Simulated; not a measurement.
The system is SrAs2Pd2.

```
Pd Sr As
1.0
    -2.19903    2.19903    5.15455
     2.19903   -2.19903    5.15455
     2.19903    2.19903   -5.15455
Pd Sr As
2 1 2
Cartesian
  2.1990 0.0000 2.5773
  0.0000 2.1990 2.5773
  0.0000 0.0000 0.0000
  0.0000 0.0000 3.8784
  0.0000 0.0000 6.4307
```

The cell is a database's computed one.

| Property | Result |
| --- | --- |
| Program | unnamed code |
| Task | relaxation of cell and atoms |
| Functional | PBEsol |
| Potentials or basis | built-in PAW |
| Cutoff | 420 eV (not typed: the program's choice for these potentials) |
| k mesh | 9 × 9 × 9 |
| Occupations | fermi-dirac, width 0.05 eV |
| Spin | no spin polarisation |

At the start: volume 19.94 Å³/atom.

Where does the relaxation end?

It ends after 5 steps and the volume is 19.38 Å³/atom (-2.8 %); space group I4/mmm (No. 139, to 0.05 Å).

Step by step:
```
step  energy change (eV)  largest force (eV/Å)  volume (Å³)
   1              0.0000                0.2228        99.70
   2             -0.0254                0.0476        96.12
   3             -0.0272                0.0015        96.76
   4             -0.0273                0.0033        96.88
   5             -0.0268                0.0032        96.88
```

Final structure:
```xyz
5
Lattice="-2.1774 2.1774 5.1083 2.1774 -2.1774 5.1083 2.1774 2.1774 -5.1083" Properties=species:S:1:pos:R:3 pbc="T T T"
Pd    2.1774    0.0000    2.5542
Pd    0.0000    2.1774    2.5542
Sr    0.0000    0.0000    0.0000
As    0.0000    0.0000    3.8382
As    0.0000    0.0000    6.3784
```

Caveat: the plane-wave basis is chosen anew once the cell has moved, so the energies of steps on either side of that aren't comparable; the PAW data sets come from PBE, with cores solved anew for the run's functional, which leaves a small shift of forces and pressure.

The PBEsol cell relaxation behind this (5 atoms in its input) needed 29 s on 2 threads of Intel Xeon Platinum 8488C (Sapphire Rapids), with a peak memory of 0.66 GiB. The command was `dft run input.yaml --threads 2 --pin off --max-ram 5632MiB --backend cpu --events-out ev --progress --plain --runs-dir out`. The host was shared, and the program was a development build.
